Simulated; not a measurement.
Rough cost of magnetic runs on CrWN₂ (R3m), 2 threads of Intel(R) Xeon(R) Platinum 8488C (Sapphire Rapids), on a shared host.

```
CELL_PARAMETERS angstrom
1.42846 0.82472 5.32955
-1.42846 0.82472 5.32955
0.00000 -1.64944 5.32955
ATOMIC_POSITIONS crystal
Cr 0.16791 0.16791 0.16791
W 0.00161 0.00161 0.00161
N 0.58305 0.58305 0.58305
N 0.75263 0.75263 0.75263
```

| run | functional, mesh | k points solved | bands | iterations | wall time (s) | peak memory (GiB) |
| --- | --- | --- | --- | --- | --- | --- |
| PAW: volume scaled by 1.12 | LDA, 12×12×12 | 189 | 25 | 15 | 28 | 0.66 |
| PAW: volume scaled by 0.94 | LDA, 12×12×12 | 189 | 25 | 20 | 38 | 0.63 |
| PAW: volume scaled by 0.7 | LDA, 12×12×12 | 189 | 25 | 13 | 20 | 0.58 |
| PAW: volume scaled by 0.94, no spin polarisation | LDA, 12×12×12 | 189 | 23 | 8 | 9.3 | 0.51 |
| LAPW: volume scaled by 0.88 | LDA, 12×12×12 | 189 | 47 | 24 | 410 | 1.9 |
| LAPW: free moments | LDA, 12×12×12 | 189 | 45 | 41 | 600 | 1.9 |
| PAW: volume scaled by 0.82 | LDA, 12×12×12 | 189 | 25 | 17 | 24 | 0.61 |
| LAPW: volume scaled by 0.7, no spin polarisation | LDA, 12×12×12 | 189 | 48 | 13 | 110 | 1.3 |
| PAW: volume scaled by 0.76, no spin polarisation | LDA, 12×12×12 | 189 | 23 | 8 | 4.5 | 0.48 |

Q: Roughly how much dearer is an iteration by LAPW than by PAW among the runs with the first row's mesh and spin treatment (collinear)?

A: About 9 times (medians of wall time over iterations; times from a shared host are rough).
